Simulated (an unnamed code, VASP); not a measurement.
CaF2 in VASP and in the unnamed code

Contents of INCAR:

```
SYSTEM = CaF2
PREC     = Accurate       ! precision mode
ENCUT    = 520            ! plane-wave cutoff, eV
EDIFF    = 1E-7           ! SCF threshold, eV
ISMEAR   = 0              ! smearing method
SIGMA    = 0.05           ! smearing width, eV
LREAL    = .FALSE.        ! projectors in reciprocal space
LASPH    = .TRUE.         ! aspherical terms in the spheres
NELM     = 100            ! most SCF steps
ALGO     = Normal         ! electronic algorithm
ISIF     = 2              ! what is computed and relaxed
LWAVE    = .FALSE.        ! write WAVECAR
LCHARG   = .FALSE.        ! write CHGCAR
GGA      = PE             ! functional
NBANDS   = 19             ! bands
```

KPOINTS

```
Automatic mesh
0
G
  6 6 8
  0 0 0
```

POSCAR

```
CaF2
1.0
    3.7495730000      0.0000000000      0.0000000000
    0.0000000000      3.7495730000      0.0000000000
    0.0000000000      0.0000000000      3.0228940000
Ca F
1 2
Direct
    0.0000000000      0.0000000000      0.5000000000
   -0.0533394069      0.5000000000      0.0000000000
    0.4466605931      0.0000000000      0.0000000000
```

Input for the unnamed code:

```yaml
crystal:
  lattice:
    - [3.749573, 0.0, 0.0]
    - [0.0, 3.749573, 0.0]
    - [0.0, 0.0, 3.022894]
  atoms:
    - { symbol: Ca, position: [0.0, 0.0, 0.5] }
    - { symbol: F, position: [-0.0533394069, 0.5, 0.0] }
    - { symbol: F, position: [0.4466605931, 0.0, 0.0] }
basis:
  ecutwfc: 420
kpoints:
  mp_grid: { grid: [6, 6, 8] }
hamiltonian:
  xc: pbe
scf:
  occupations: { method: gaussian, width: 0.05 }
output:
  forces: true
  stress: true
  eigenvalues: true
```

Change from the starting cell: all F atoms moved -0.200 Å, as atom 2 along Cartesian [1 0 0].

Alike in both runs: task single point; functional PBE; k mesh 6 × 6 × 8; occupations gaussian, width 0.05 eV; no spin polarisation.

|  | VASP | unnamed code |
| --- | --- | --- |
| version | VASP 6.6.1 | unnamed code |
| potentials or method | VASP PAW PBE potentials, release 64 (Ca_sv, F) | scalar-relativistic, plane waves, PAW |
| plane-wave cutoff (eV) | 520 | 420 |
| valence electrons in the cell | 24 | 24 |

The unnamed code gave:

| Property | Result |
| --- | --- |
| gap on the k mesh at the Fermi level (eV) | 5.32 |
| least direct gap on the mesh (eV) | 5.90 |
| pressure (GPa) | 1.0 |
| largest component of the traceless stress (GPa) | 1.43 |
| rms of the force components (eV/Å) | 0.235 |

Q: Which values does VASP return?

A: gap on the k mesh at the Fermi level (eV): 5.31; least direct gap on the mesh (eV): 5.89; pressure (GPa): 1.2; largest component of the traceless stress (GPa): 1.56; rms of the force components (eV/Å): 0.256.

Atom by atom the forces differ by 0.022 eV/Å (rms over components).

A k mesh can miss the band edges.
